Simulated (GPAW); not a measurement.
The system is MgAl2Ge2.

```
Ge Al Mg
1.0
     4.09356    0.00000    0.00000
    -2.04678    3.54512    0.00000
     0.00000    0.00000    6.75412
Ge Al Mg
2 2 1
Direct
  0.33333 0.66667 0.24305
  0.66667 0.33333 0.75695
  0.33333 0.66667 0.63241
  0.66667 0.33333 0.36759
  0.00000 0.00000 0.00000
```

The cell comes from a database or a generator and needn't be the stable form of this composition.

```yaml
Program: GPAW 26.7.0
Task: relaxation of cell and atoms
Functional: PBEsol
Dispersion: D3(BJ)+ATM
Potentials_or_basis: PAW data sets generated in the run's folder for this functional
Cutoff: 800 eV
Basis: pw
k_mesh: 5 × 5 × 3
Occupations: fermi-dirac, width 0.05 eV
Spin: no spin polarisation
```

At the start: pressure -1.2 GPa; volume 19.60 Å³/atom.

**Question.** How do energy, volume and symmetry change on relaxing?

**Answer.** Over 11 steps the energy falls by 6.2 meV/atom and the volume is 18.94 Å³/atom (-3.4 %); space group P-3m1 (No. 164, to 0.05 Å).

The path:
| step | energy change (eV) | largest force (eV/Å) | pressure (GPa) | volume (Å³) |
| --- | --- | --- | --- | --- |
| 1 | 0.0000 | 0.2580 | -1.24 | 98.02 |
| 2 | -0.0029 | 0.2372 | -1.20 | 97.89 |
| 3 | -0.0231 | 0.0822 | -0.41 | 95.90 |
| 4 | -0.0238 | 0.0653 | -0.40 | 95.89 |
| 5 | -0.0272 | 0.0317 | -0.09 | 95.43 |
| 6 | -0.0277 | 0.0495 | 0.05 | 95.17 |
| 7 | -0.0280 | 0.0547 | 0.15 | 94.98 |
| 8 | -0.0284 | 0.0547 | 0.20 | 94.83 |
| 9 | -0.0294 | 0.0471 | 0.26 | 94.61 |
| 10 | -0.0304 | 0.0307 | 0.21 | 94.55 |
| 11 | -0.0310 | 0.0198 | 0.06 | 94.72 |

Final structure:
```
CELL_PARAMETERS angstrom
4.07991 0.00000 0.00000
-2.03995 3.53330 0.00000
0.00000 0.00000 6.57061
ATOMIC_POSITIONS crystal
Ge 0.33333 0.66667 0.23390
Ge 0.66667 0.33333 0.76610
Al 0.33333 0.66667 0.63247
Al 0.66667 0.33333 0.36753
Mg 0.00000 0.00000 0.00000
```

Caveat: the real-space grid changes only in steps as the cell moves; pairwise dispersion overbinds metals, which lowers pressure and volume.

Timing: the GPAW run behind this (5 atoms in its input) took 3.9 min (wall time) on one thread of Arm Neoverse V2. The host was shared with other jobs.
